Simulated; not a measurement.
Density of states of LiSn (P2/m, a = 5.162 Å, b = 3.253 Å, c = 7.734 Å, α = 90.00°, β = 105.56°, γ = 90.00°), in states per eV and primitive cell, averaged over bins of 0.5 eV. The calculation used DFT PBE, scalar-relativistic, plane waves, PAW.

Plane waves to 420 eV, a k mesh through Γ of 8×12×6 on the computed 6-atom cell and Gaussian smearing (0.10 eV); no spin polarisation.

The cell is relaxed at this level. The states (both spins) are summed by tetrahedra on a 12×18×9 mesh at the self-consistent density. Energies are bin centres; the table starts no lower than −8 eV and ends at 6 eV, or lower where the solved bands end.

It is a metal at this level.

| E − E_F (eV) | total | Sn 5p | Sn 5s | Li 2s | Li 1s |
| --- | --- | --- | --- | --- | --- |
| -7.80 | 1.46 | 0.29 | 1.03 | 0.14 | 0.00 |
| -7.30 | 1.85 | 0.36 | 1.35 | 0.13 | 0.01 |
| -6.80 | 1.57 | 0.34 | 1.14 | 0.07 | 0.00 |
| -6.30 | 1.19 | 0.28 | 0.87 | 0.04 | 0.00 |
| -5.80 | 0.87 | 0.22 | 0.63 | 0.02 | 0.00 |
| -5.30 | 0.63 | 0.16 | 0.46 | 0.01 | 0.00 |
| -4.80 | 0.46 | 0.11 | 0.34 | 0.00 | 0.00 |
| -4.30 | 0.39 | 0.18 | 0.16 | 0.03 | 0.00 |
| -3.80 | 1.33 | 1.02 | 0.11 | 0.16 | 0.02 |
| -3.30 | 1.98 | 1.66 | 0.10 | 0.17 | 0.02 |
| -2.80 | 2.57 | 2.23 | 0.13 | 0.16 | 0.02 |
| -2.30 | 2.56 | 2.22 | 0.14 | 0.11 | 0.01 |
| -1.80 | 2.41 | 2.05 | 0.17 | 0.09 | 0.01 |
| -1.30 | 2.59 | 2.16 | 0.23 | 0.09 | 0.01 |
| -0.80 | 2.29 | 1.87 | 0.25 | 0.08 | 0.00 |
| -0.30 | 1.99 | 1.57 | 0.25 | 0.07 | 0.00 |
| 0.20 | 1.78 | 1.36 | 0.24 | 0.06 | 0.00 |
| 0.70 | 1.83 | 1.36 | 0.25 | 0.08 | 0.00 |
| 1.20 | 2.16 | 1.57 | 0.27 | 0.12 | 0.00 |
| 1.70 | 2.04 | 1.39 | 0.23 | 0.20 | 0.00 |
| 2.20 | 2.70 | 1.38 | 0.20 | 0.60 | 0.01 |
| 2.70 | 3.14 | 1.33 | 0.16 | 0.67 | 0.01 |
| 3.20 | 2.84 | 1.22 | 0.11 | 0.53 | 0.01 |
| 3.70 | 3.20 | 1.32 | 0.10 | 0.56 | 0.01 |
| 4.20 | 3.01 | 1.14 | 0.08 | 0.48 | 0.01 |
| 4.70 | 3.07 | 0.92 | 0.09 | 0.52 | 0.01 |
| 5.20 | 2.88 | 0.79 | 0.08 | 0.48 | 0.01 |
| 5.70 | 3.11 | 0.71 | 0.07 | 0.52 | 0.01 |

The columns after the total are the Löwdin projections on the occupied valence shells of the potentials. The rest of the total lies in shells that are empty in the free atom, which aren't projected, and between the atoms.

Cost: 1 run of about 4 core-minutes, on Arm Neoverse V1 (shared hosts).